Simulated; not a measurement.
Two runs on InHg

The cell is COD entry 2106113, as deposited and not checked against the literature; nothing was relaxed. The listed cell was then made from it by scaling, straining or moving an atom.

First run: DFT, PBE, PAW with the program's default frozen-core files, scalar-relativistic.

Command: `dft run input.yaml --threads 1 --pin off --max-ram 2048MiB --backend cpu --events-out ev --progress --plain --runs-dir out` The run took 38 s on 1 thread of Arm Neoverse V1, with other jobs on the host, peak memory 0.78 GiB.

```yaml
crystal:
  lattice:
    - [1.8402063562, 1.0929018037, 4.4175015006]
    - [-1.7317967864, 1.0571817723, 4.3817814692]
    - [0.0232703302, -2.018403676, 4.3687070302]
  atoms:
    - { symbol: In, position: [0.5, 0.5, 0.5] }
    - { symbol: Hg, position: [0.0, 0.0, 0.0] }
kpoints:
  mp_grid: { grid: [11, 11, 11] }
scf:
  occupations: { method: fermi_dirac, width: 0.05 }
hamiltonian:
  xc: pbe
  pseudopotentials: { kind: paw }
output:
  forces: true
  stress: true
  eigenvalues: true
  efg: { contact_densities: true }
```

Result: converged; pressure 4.58 GPa; 6 SCF iterations.

No spin–orbit coupling, which matters for the heavy atoms here.

A second input differs as follows:

```diff
@@ -11,6 +11,7 @@
 scf:
   occupations: { method: fermi_dirac, width: 0.05 }
+  max_iter: 75
 hamiltonian:
-  xc: pbe
+  xc: scan0x
   pseudopotentials: { kind: paw }
 output:
```

Q: What is wrong with it, and what does the program do?

A: The fault is an unknown functional. The run refused before any iteration. The log ends:
```
14 | hamiltonian:
15 |   xc: scan0x
   |       ^ hamiltonian.xc: unknown variant `scan0x`, expected one of `lda`, `lda-pw`, `pw92`, `pbe`, `pbesol`, `rpbe`, `revpbe`, `blyp`, `pbe0`, `revpbe0`, `b3lyp`, `b3lyp5`, `hse06`, `wpbeh`, `hiss`, `lc_wpbe`, `cam_b3lyp`, `hf`, `r2scan`, `r2scanh`, `r2scan0`, `r2scan50`
16 |   pseudopotentials: { kind: paw }
17 | output:
   |
```
